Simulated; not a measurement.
# MnAu: the effect of fixed moment

The system is MnAu.

```xyz
2
Lattice="3.1887 0.0000 0.0000 0.0000 3.1887 0.0000 0.0000 0.0000 3.3099" Properties=species:S:1:pos:R:3 pbc="T T T"
Au    0.0000    0.0000    0.0000
Mn    1.5944    1.5944    1.6549
```

The cell comes from a database or a generator and needn't be the stable form of this composition.

Alike in all runs:

* Program: an electronic-structure code
* Task: single point
* Functional: PBE
* Potentials or basis: built-in PAW
* Cutoff: 420 eV (not typed: the program's choice for these potentials)
* k mesh: 7 × 7 × 7
* Occupations: fermi-dirac, width 0.05 eV

Q: One run gave: energy over the lowest run 538.4 meV/atom; pressure -13.6 GPa. Which fixed moment did it use?
A. 8
B. 0
C. 2
D. 4
E. 1

A: C.

```tsv
fixed moment	spin	starting moments	energy over the lowest run (meV/atom)	pressure (GPa)
0	collinear spin, program default start	-	809.2	-19.4
1	collinear spin, ferromagnetic start	[0.0, 1.0] μB	717.4	-16.1
2	collinear spin, ferromagnetic start	[0.0, 2.0] μB	538.4	-13.6
3	collinear spin, ferromagnetic start	[0.0, 3.0] μB	227.8	-8.7
4	collinear spin, ferromagnetic start	[0.0, 4.0] μB	0.0	-2.5
5	collinear spin, ferromagnetic start	[0.0, 5.0] μB	169.2	5.3
6	collinear spin, ferromagnetic start	[0.0, 6.0] μB	941.9	16.4
8	collinear spin, ferromagnetic start	[0.0, 8.0] μB	4549.9	52.8
```

Caveats: the total moment is fixed, so each spin has its own Fermi level; the thresholds are loose for stress; the pressure on the cell as given is tens of GPa (some runs).

Time and hardware: 8 timed runs behind this (PBE single point; inputs of 2 atoms) took 1.3 to 17 s of wall time each (median 2.5 s), on 2 threads of Arm Neoverse V2. Launch command: `dft run input.yaml --threads 2 --pin off --max-ram 5632MiB --backend cpu --events-out ev --progress --plain --runs-dir out`. The hosts were shared with other jobs. The program was a development build.
